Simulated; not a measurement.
# MoW (Cmmm): notebook

One crystal, MoW, is run at these levels: PBEsol; tasks: relaxation of cell and atoms.

Everything below comes from runs of the program. Logs are shortened: lines on timing, memory, paths and dates and some standing lists are left out, and cuts for length are marked.

## 1. The structure

Symmetry: Cmmm, No. 65, orthorhombic system. Conventional cell: a = 3.159 Å, b = 4.469 Å, c = 4.487 Å, α = 90.00°, β = 90.00°, γ = 90.00°. W (site symmetry mmm) is surrounded by 4 W at 2.74 Å and 4 Mo at 2.74 Å. Around Mo (site symmetry mmm) lie 4 Mo at 2.74 Å and 4 W at 2.74 Å.

The cell comes from a database or a generator and needn't be the stable form of this composition.

## 2. Relaxation of cell and atoms, PBEsol

input.yaml

```yaml
crystal:
  lattice:
    - [1.5792827, -2.23429939, 0.0]
    - [1.5792827, 2.23429939, 0.0]
    - [0.0, 0.0, 4.48659404]
  atoms:
    - { symbol: W, position: [0.5, 0.5, 0.5] }
    - { symbol: Mo, position: [0.0, 0.0, 0.0] }
hamiltonian:
  xc: pbesol
  pseudopotentials: { kind: paw }
kpoints:
  mp_grid: { grid: [10, 10, 6] }
scf:
  occupations: { method: fermi_dirac, width: 0.05 }
output:
  forces: true
  stress: true
  eigenvalues: true
  write_density: true
  write_potential: true
  elf: true
  volumetric_format: npy
relax:
  f_tol: 0.01
  max_steps: 40
  cell: { stress_tol: 0.05 }
```

Potentials or basis: built-in PAW.

On the command line:

```
> dft run input.yaml --threads 2 --pin off --max-ram 5632MiB --backend cpu --events-out ev --progress --plain --runs-dir out
```

Standard output:

```text
Warning: RAYON_NUM_THREADS=2 ignored (pool sized by the plan → 2); use --threads N
Engine: dft, aarch64-unknown-linux-gnu
Pseudopotentials: kind: paw
Pseudopotential: W, paw, valence charge 14, recommended cutoff 420 eV (normal), W.paw
Pseudopotential: Mo, paw, valence charge 14, recommended cutoff 420 eV (normal), Mo.paw
Functional definition: PBEsol
  exchange = pbesol_x
  correlation = pbesol_c
Crystal: 2 atoms, lattice volume = 31.663 Å³
Basis set: ecut = 420 eV, 633 PW (Γ), exchange–correlation on 40×40×60 points (8 copies of the dense FFT grid, shifted against one another)
Bands: 18, of which v1, the nominal top of the filled ones, is band 14 counted from 1 (13 counted from 0)
Symmetry: 8 space group operations
Space group: Cmmm (ITA 65), of the structure as read, at distance tolerance 3.2e-5 Å
k-points: 124 of 600
Non-local potential: W, projectors of the file, l = 0: 3, l = 1: 2, l = 2: 2, l = 3: 1
Non-local potential: Mo, projectors of the file, l = 0: 3, l = 1: 2, l = 2: 2, l = 3: 1
PAW form: soft (Blöchl's): semilocal exchange-correlation on the pseudo side does not see the compensation charge
PAW frozen core: W, regenerated for the run's functional, and the local potential with it (the file was generated under x = pbe(κ = 0.804, μ = 0.2195149727645171), c = pbe(β = 0.06672455060314922))
PAW frozen core: Mo, regenerated for the run's functional, and the local potential with it (the file was generated under x = pbe(κ = 0.804, μ = 0.2195149727645171), c = pbe(β = 0.06672455060314922))
PAW one-centre angular grid: W, 590 points (default); XC on 64 Gauss nodes
PAW one-centre angular grid: Mo, 590 points (default); XC on 64 Gauss nodes
Initial density: superposition of atomic densities (neutral atoms: chi_scale 0, normalization atom), corrected by the library's trained network
Initial wavefunctions: pseudopotential atomic-orbital guess
Functional: x = pbesol(κ = 0.804, μ = 0.12345679012345678), c = pbesol(β = 0.046)
SCF iter   1: F=—  HF=-15154.021981 eV  |F-HF|=—  |Δ(HF+E_count)|=         —  Δρ=7.57e-3  dr2=4.25e-2  ethr=1.77e-3  ⟨swp⟩=5.3  Hψ=9794  notcnv=0
preconditioner: auto → none  [metal: Δε(μ)=0.028 eV  Ē_g=5.177 eV  σ=0.050 eV  W_gap=0.14  n_scr=6 (ndim 8)  ℏωp=22.9 eV  f_vac=0.000  D(μ)=1.36/eV (n_scr^D=6)  sad-step TF]
SCF iter   2: F=—  HF=-15154.020545 eV  |F-HF|=—  |Δ(HF+E_count)|=   1.44e-3  Δρ=5.57e-3  dr2=2.73e-2  ethr=1.52e-4  ⟨swp⟩=1.0  Hψ=3229  notcnv=0
SCF iter   3: F=—  HF=-15154.017470 eV  |F-HF|=—  |Δ(HF+E_count)|=   3.08e-3  Δρ=1.11e-3  dr2=3.06e-4  ethr=9.75e-5  ⟨swp⟩=1.7  Hψ=2418  notcnv=0
SCF iter   4: F=—  HF=-15154.017345 eV  |F-HF|=—  |Δ(HF+E_count)|=   1.24e-4  Δρ=3.16e-4  dr2=1.91e-5  ethr=1.09e-6  ⟨swp⟩=2.0  Hψ=3821  notcnv=0
SCF iter   5: F=—  HF=-15154.017356 eV  |F-HF|=—  |Δ(HF+E_count)|=   1.01e-5  Δρ=6.65e-5  dr2=8.79e-7  ethr=6.83e-8  ⟨swp⟩=2.4  Hψ=3105  notcnv=0
SCF iter   6: F=-15154.017356 eV  HF=-15154.017356 eV  |F-HF|=1.12e-8  |Δ(HF+E_count)|=   6.20e-8  Δρ=1.22e-5  dr2=2.43e-8  ethr=3.57e-10  ⟨swp⟩=9.6  Hψ=15755  notcnv=0
SCF 1 converged in 6 iterations: F = -15154.017356 eV  dr2 = 2.43e-8
relax step   1: F+E_penalty+E_count = -15154.01735553 eV  Δ(F+E_penalty+E_count) = +0.000e0 eV  max|allowed force component| = 3.155e-30 eV/Å  Δτ_max = 0.0000 Å  P = -5.686 GPa  Ω = 31.663 Å³  (6 SCF iters, dr2 threshold 1.00e-7 eV, accepted)
[... 18 lines left out ...]
relax step   6: F+E_penalty+E_count = -15154.02921680 eV  Δ(F+E_penalty+E_count) = -5.353e-6 eV  max|allowed force component| = 3.254e-30 eV/Å  Δτ_max = 0.0000 Å  P = +0.001 GPa  Ω = 31.046 Å³  energy of the carried Pulay correction = +1.684e-4 eV  (6 SCF iters, accepted)
[... 15 lines left out ...]
relax step   7: F+E_penalty+E_count = -15154.02904760 eV  Δ(F+E_penalty+E_count) = +1.692e-4 eV  max|allowed force component| = 3.057e-30 eV/Å  Δτ_max = 0.0000 Å  P = +0.002 GPa  Ω = 31.046 Å³  stress off target by 5.59e-3 GPa  SCF on the basis re-selected at this cell (its energy is not comparable with the rows above)  (8 SCF iters)
basis re-selected at this cell: Δ(F+E_penalty+E_count) = +1.692e-4 eV, ΔP = +0.001 GPa vs the last step (what re-selecting the basis moved, of the pressure what is left beyond the Pulay correction that the steps carried, after the strain that the cell walked since its last selection, with what the two solves' SCF thresholds leave and, on support functions, any second-order correction that the steps lacked; it is no measure of the basis error at this ecutwfc). This SCF's stress stands 5.59e-3 GPa from its target on what of the cell is left free (relax.cell.stress_tol is 5.00e-2 GPa) and its largest allowed force component is 3.06e-30 eV/Å (relax.f_tol is 1.00e-2 eV/Å): within both
SCF converged after 8 iterations
Free energy (F): -15154.029048 eV
Harris-Foulkes:  -15154.029048 eV  (|F-HF|=1.82e-12)
Internal energy: -15154.018090 eV  (E = F + TS)
E sigma→0 (E₀):  -15154.023569 eV
Entropy (-TS):   -0.010957 eV (-5.479 meV/atom)
Fermi energy:    22.109595 eV
--- Per-component energies (eV) ---
  E_band       = -130.389945
  E_kinetic    = 892.059628
  E_local      = -1366.150864  (includes V_loc(G=0)·N_el)
  E_nonlocal   = 147.538048
  E_hartree    = 468.030179
  E_xc         = -448.079078
  E_vxc        = -467.711925  (∫ρ·V_xc dr)
  E_paw        = -11579.842822  (= ΣΔE_a)
  E_vpaw       = -272.185166  (= ΣTr[D̂ρ^β])
  E_aug_tail   = -0.000022  (compensation charges beyond the density's cutoff)
  E_ewald      = -3268.004250
  E_core_change = 0.431092  (= ΣΔE_core)
  E_smearing   = -0.010957  (= −TS)
  E_closure    = 0.000000  (closes the sum)
  Σ components = -15154.029048   (vs F -15154.029048, Δ=0.00e0)
--- Forces (eV/Å), atoms counted from 1 ---
  atom   1  W     -0.00000000     0.00000000     0.00000000
  atom   2  Mo    -0.00000000     0.00000000     0.00000000
  max |Σ_I F_I| component: 6.51e-30 eV/Å
--- Stress (GPa, compression-positive) ---
        0.002355       0.000000       0.000000
        0.000000       0.005586       0.000000
        0.000000       0.000000      -0.001065
  P = ⅓ Tr σ = 0.0023 GPa (0.023 kbar)
--- Band table (eV; the first three rows and the last of 124) ---
  k-point 0: bands = ["-51.9207", "-39.0167", "-16.3808", "-15.7844", "-15.5458", "-12.9873", "-12.6330", "-12.4421", "13.3610", "16.3106", "18.4822", "20.7112", "20.7251", "20.7358", "23.2790", "23.7236", "23.8296", "24.3581"]
  k-point 1: bands = ["-51.9206", "-39.0173", "-16.3486", "-15.7812", "-15.5458", "-13.0336", "-12.6384", "-12.4420", "13.6616", "16.4136", "18.6031", "20.5221", "20.6921", "21.0350", "22.3617", "23.6066", "23.8207", "24.2781"]
  k-point 2: bands = ["-51.9205", "-39.0185", "-16.2816", "-15.7749", "-15.5457", "-13.1284", "-12.6493", "-12.4419", "14.4187", "16.5806", "18.9491", "20.0445", "20.4781", "20.9839", "21.9311", "23.2399", "23.8090", "23.9915"]
  k-point 123: bands = ["-51.7910", "-38.7837", "-16.7199", "-16.2582", "-16.0350", "-13.6608", "-13.1566", "-12.9383", "17.2117", "17.5081", "18.4608", "18.5234", "21.1431", "21.4909", "22.2301", "22.3597", "26.4437", "27.9106"]
--- Relaxed structure (6 steps of the walk, 5 accepted, 1 SCFs on fresh bases) ---
  F+E_penalty+E_count = -15154.02904760 eV   max|allowed force component| = 3.057e-30 eV/Å   (the final SCF, on the basis selected at the relaxed cell)
  cell:  # Å, volume = 31.0460 Å³
    - [1.573104274028952, -2.2208469775525157, 0.0]
    - [1.573104274028952, 2.2208469775525157, 0.0]
    - [0.0, 0.0, 4.443235240663816]
  atoms:
    - { symbol: W, position: [0.5, 0.5, 0.5] }
    - { symbol: Mo, position: [0.0, 0.0, 0.0] }
```

It took 18 s on 2 threads of Arm Neoverse V1, shared host; peak memory 0.37 GiB.

What came out:

```yaml
Free_energy: -15154.0290 eV
Relaxed_volume: 15.52 Å³/atom
Relaxed_cell: a = 2.722 Å, b = 2.722 Å, c = 4.443 Å, α = 90.00°, β = 90.00°, γ = 109.38°
Space_group_after_relaxing_to_0.05_Å: Cmmm (No. 65)
Energy_gained_by_relaxing: 5.8 meV/atom
Ionic_steps: 6
Pressure_after_relaxing: 0.0 GPa
Band_gap_on_the_k_mesh: none (metal or under the smearing width)
```

The path:
| step | energy change (eV) | largest force (eV/Å) | volume (Å³) |
| --- | --- | --- | --- |
| 1 | 0.0000 | 0.0000 | 31.66 |
| 2 | -0.0117 | 0.0000 | 31.09 |
| 3 | -0.0117 | 0.0000 | 31.05 |
| 4 | -0.0119 | 0.0000 | 31.04 |
| 5 | -0.0119 | 0.0000 | 31.05 |
| 6 | -0.0117 | 0.0000 | 31.05 |

Final structure:
```
CELL_PARAMETERS angstrom
1.57310 -2.22085 0.00000
1.57310 2.22085 0.00000
0.00000 0.00000 4.44324
ATOMIC_POSITIONS crystal
W 0.50000 0.50000 0.50000
Mo 0.00000 0.00000 0.00000
```

Levels at points of the mesh, in eV from the Fermi level:
```
              k point  band 10  band 11  band 12  band 13  band 14  band 15  band 16  band 17  band 18
   (0.00, 0.00, 0.00)    -5.80    -3.63    -1.40    -1.38    -1.37     1.17     1.61     1.72     2.25
  (0.00, 0.00, -0.50)    -5.54    -2.65    -2.64    -1.86    -1.72     0.94     1.04     1.63     1.67
  (0.00, -0.50, 0.00)    -4.19    -3.24    -3.17    -2.12    -1.95     1.19     1.91     2.38     3.16
 (0.00, -0.50, -0.50)    -5.66    -3.62    -3.57     0.98     1.33     1.60     1.92     2.65     3.01
 (-0.50, -0.50, 0.00)    -5.81    -5.75    -3.61     1.16     1.88     2.69     4.22     4.60     4.61
(-0.50, -0.50, -0.50)    -4.60    -3.65    -3.59    -0.97    -0.62     0.12     0.25     4.33     5.80
```

Caveat: the plane-wave basis is chosen anew once the cell has moved, so the energies of steps on either side of that aren't comparable; the PAW data sets come from PBE, with cores solved anew for the run's functional, which leaves a small shift of forces and pressure. The run has no spin-orbit coupling, so splittings on W are missing.

## 3. Relaxation of cell and atoms, PBEsol, target pressure 2 GPa, at which the enthalpy is minimised

input.yaml, as its differences from that of step 2:

```diff
@@ -19,6 +19,2 @@
   eigenvalues: true
-  write_density: true
-  write_potential: true
-  elf: true
-  volumetric_format: npy
 relax:
@@ -26,2 +22,2 @@
   max_steps: 40
-  cell: { stress_tol: 0.05 }
+  cell: { stress_tol: 0.05, p_target: 2.0 }
```

Potentials or basis: built-in PAW.

On the command line:

```
> dft run input.yaml --threads 2 --pin off --max-ram 5632MiB --backend cpu --events-out ev --progress --plain --runs-dir out
```

Run time: 17 s. Hardware: 2 threads of Arm Neoverse V1, shared host; peak memory 0.37 GiB.

The run converged. Its results:

```
Free energy                                            : -15154.0278 eV
Relaxed volume                                         : 15.42 Å³/atom
Relaxed cell                                           : a = 2.716 Å, b = 2.716 Å, c = 4.434 Å, α = 90.00°, β = 90.00°, γ = 109.38°
Space group after relaxing (to 0.05 Å)                 : Cmmm (No. 65)
Energy change on relaxing (the enthalpy is what falls) : -5.2 meV/atom
Ionic steps                                            : 6
Pressure after relaxing                                : 2.0 GPa
Band gap on the k mesh                                 : none (metal or under the smearing width)
```

Step by step:
```tsv
step	energy change (eV)	largest force (eV/Å)	volume (Å³)
1	0.0000	0.0000	31.66
2	-0.0112	0.0000	30.92
3	-0.0103	0.0000	30.84
4	-0.0106	0.0000	30.84
5	-0.0107	0.0000	30.84
6	-0.0104	0.0000	30.84
```

Final structure:
```
CELL_PARAMETERS angstrom
1.56958 -2.21604 0.00000
1.56958 2.21604 0.00000
0.00000 0.00000 4.43372
ATOMIC_POSITIONS crystal
W 0.50000 0.50000 0.50000
Mo 0.00000 0.00000 0.00000
```

Levels at points of the mesh, in eV from the Fermi level:
```
              k point  band 11  band 12  band 13  band 14  band 15  band 16  band 17  band 18
   (0.00, 0.00, 0.00)    -3.66    -1.41    -1.40    -1.39     1.19     1.63     1.73     2.26
  (0.00, 0.00, -0.50)    -2.68    -2.66    -1.87    -1.74     0.95     1.05     1.64     1.68
  (0.00, -0.50, 0.00)    -3.27    -3.19    -2.13    -1.96     1.20     1.92     2.40     3.19
 (0.00, -0.50, -0.50)    -3.66    -3.61     1.01     1.35     1.61     1.93     2.67     3.03
 (-0.50, -0.50, 0.00)    -5.80    -3.65     1.18     1.90     2.71     4.26     4.64     4.65
(-0.50, -0.50, -0.50)    -3.68    -3.62    -0.98    -0.63     0.12     0.25     4.38     5.85
```

Caveat: the plane-wave basis is chosen anew once the cell has moved, so the energies of steps on either side of that aren't comparable; the PAW data sets come from PBE, with cores solved anew for the run's functional, which leaves a small shift of forces and pressure. Spin-orbit coupling is left out, which matters for the levels of W.

## 4. Relaxation of cell and atoms, PBEsol, target pressure 5 GPa, at which the enthalpy is minimised

input.yaml, as its differences from that of step 3:

```diff
@@ -22,2 +22,2 @@
   max_steps: 40
-  cell: { stress_tol: 0.05, p_target: 2.0 }
+  cell: { stress_tol: 0.05, p_target: 5.0 }
```

On the command line:

```
> dft run input.yaml --threads 2 --pin off --max-ram 5632MiB --backend cpu --events-out ev --progress --plain --runs-dir out
```

Wall time 18 s (2 threads of Arm Neoverse V1, shared host); peak memory 0.37 GiB.

Results (log left out):

| Quantity | Value |
| --- | --- |
| Free energy | -15154.0214 eV |
| Relaxed volume | 15.28 Å³/atom |
| Relaxed cell | a = 2.707 Å, b = 2.707 Å, c = 4.420 Å, α = 90.00°, β = 90.00°, γ = 109.39° |
| Space group after relaxing (to 0.05 Å) | Cmmm (No. 65) |
| Energy change on relaxing (the enthalpy is what falls) | -2.0 meV/atom |
| Ionic steps | 6 |
| Pressure after relaxing | 5.0 GPa |
| Band gap on the k mesh | none (metal or under the smearing width) |

Step by step:
```
step  energy change (eV)  largest force (eV/Å)  volume (Å³)
   1              0.0000                0.0000        31.66
   2             -0.0078                0.0000        30.69
   3             -0.0044                0.0000        30.56
   4             -0.0044                0.0000        30.55
   5             -0.0044                0.0000        30.55
   6             -0.0041                0.0000        30.55
```

Final structure:
```cif
data_structure
_symmetry_space_group_name_H-M 'P 1'
_symmetry_Int_Tables_number 1
_cell_length_a 2.7070
_cell_length_b 2.7070
_cell_length_c 4.4200
_cell_angle_alpha 90.000
_cell_angle_beta 90.000
_cell_angle_gamma 109.388
_cell_volume 30.55
loop_
_atom_site_label
_atom_site_type_symbol
_atom_site_fract_x
_atom_site_fract_y
_atom_site_fract_z
_atom_site_occupancy
W1 W 0.50000 0.50000 0.50000 1
Mo1 Mo 0.00000 0.00000 0.00000 1
```

Levels at points of the mesh, in eV from the Fermi level:
| k point | band 11 | band 12 | band 13 | band 14 | band 15 | band 16 | band 17 | band 18 |
| --- | --- | --- | --- | --- | --- | --- | --- | --- |
| (0.00, 0.00, 0.00) | -3.71 | -1.43 | -1.42 | -1.41 | 1.23 | 1.64 | 1.75 | 2.29 |
| (0.00, 0.00, -0.50) | -2.71 | -2.70 | -1.89 | -1.76 | 0.96 | 1.05 | 1.66 | 1.70 |
| (0.00, -0.50, 0.00) | -3.31 | -3.23 | -2.14 | -1.97 | 1.21 | 1.94 | 2.43 | 3.23 |
| (0.00, -0.50, -0.50) | -3.71 | -3.66 | 1.04 | 1.39 | 1.64 | 1.96 | 2.71 | 3.07 |
| (-0.50, -0.50, 0.00) | -5.87 | -3.69 | 1.22 | 1.92 | 2.74 | 4.32 | 4.70 | 4.71 |
| (-0.50, -0.50, -0.50) | -3.72 | -3.66 | -0.99 | -0.64 | 0.12 | 0.25 | 4.44 | 5.93 |

Caveat: the plane-wave basis is chosen anew once the cell has moved, so the energies of steps on either side of that aren't comparable; the PAW data sets come from PBE, with cores solved anew for the run's functional, which leaves a small shift of forces and pressure.

## 5. Relaxation of cell and atoms, PBEsol, target pressure 10 GPa, at which the enthalpy is minimised

input.yaml, as its differences from that of step 4:

```diff
@@ -22,2 +22,2 @@
   max_steps: 40
-  cell: { stress_tol: 0.05, p_target: 5.0 }
+  cell: { stress_tol: 0.05, p_target: 10.0 }
```

On the command line:

```
> dft run input.yaml --threads 2 --pin off --max-ram 5632MiB --backend cpu --events-out ev --progress --plain --runs-dir out
```

Run time: 17 s. Hardware: 2 threads of Arm Neoverse V1, shared host; peak memory 0.37 GiB.

The run converged. Its results:

```yaml
Free_energy: -15154.0000 eV
Relaxed_volume: 15.05 Å³/atom
Relaxed_cell: a = 2.693 Å, b = 2.693 Å, c = 4.399 Å, α = 90.00°, β = 90.00°, γ = 109.40°
Space_group_after_relaxing_to_0.05_Å: Cmmm (No. 65)
Energy_change_on_relaxing_the_enthalpy_is_what_falls: +8.7 meV/atom
Ionic_steps: 6
Pressure_after_relaxing: 10.0 GPa
Band_gap_on_the_k_mesh: none (metal or under the smearing width)
```

Step by step:
```tsv
step	energy change (eV)	largest force (eV/Å)	volume (Å³)
1	0.0000	0.0000	31.66
2	0.0065	0.0000	30.28
3	0.0178	0.0000	30.08
4	0.0180	0.0000	30.08
5	0.0169	0.0000	30.09
6	0.0173	0.0000	30.09
```

Final structure:
```
W Mo
1.0
     1.55627   -2.19790    0.00000
     1.55627    2.19790    0.00000
     0.00000    0.00000    4.39884
W Mo
1 1
Cartesian
  1.5563 0.0000 2.1994
  0.0000 0.0000 0.0000
```

Levels at points of the mesh, in eV from the Fermi level:
```tsv
k point	band 10	band 11	band 12	band 13	band 14	band 15	band 16	band 17	band 18
(0.00, 0.00, 0.00)	-6.00	-3.79	-1.47	-1.45	-1.45	1.28	1.67	1.78	2.32
(0.00, 0.00, -0.50)	-5.63	-2.77	-2.76	-1.92	-1.79	0.98	1.07	1.69	1.72
(0.00, -0.50, 0.00)	-4.34	-3.37	-3.29	-2.16	-1.99	1.23	1.97	2.49	3.30
(0.00, -0.50, -0.50)	-5.87	-3.79	-3.74	1.10	1.45	1.67	2.00	2.76	3.13
(-0.50, -0.50, 0.00)	-6.07	-5.99	-3.77	1.28	1.95	2.79	4.42	4.80	4.81
(-0.50, -0.50, -0.50)	-4.80	-3.79	-3.73	-1.01	-0.66	0.12	0.25	4.53	6.05
```

Caveat: the plane-wave basis is chosen anew once the cell has moved, so the energies of steps on either side of that aren't comparable; the PAW data sets come from PBE, with cores solved anew for the run's functional, which leaves a small shift of forces and pressure. Spin-orbit coupling is left out, which matters for the levels of W.

## 6. Summary

| cell | target pressure (GPa) | gap on the mesh (eV) | pressure (GPa) |
| --- | --- | --- | --- |
| relaxed | 0 | none | 0.0 |
| relaxed to 2 GPa | 2 | none | 2.0 |
| relaxed to 5 GPa | 5 | none | 5.0 |
| relaxed to 10 GPa | 10 | none | 10.0 |

Alike in all rows: task relaxation of cell and atoms; level PBEsol; potentials or basis built-in PAW; no spin polarisation; k mesh 10 × 10 × 6; cutoff (eV) 420; smearing fermi-dirac 0.05 eV.

Caveats: the plane-wave basis is chosen anew once the cell has moved, so the energies of steps on either side of that aren't comparable; the PAW data sets come from PBE, with cores solved anew for the run's functional, which leaves a small shift of forces and pressure.

Absolute energies hang on the potentials; compare differences alone.
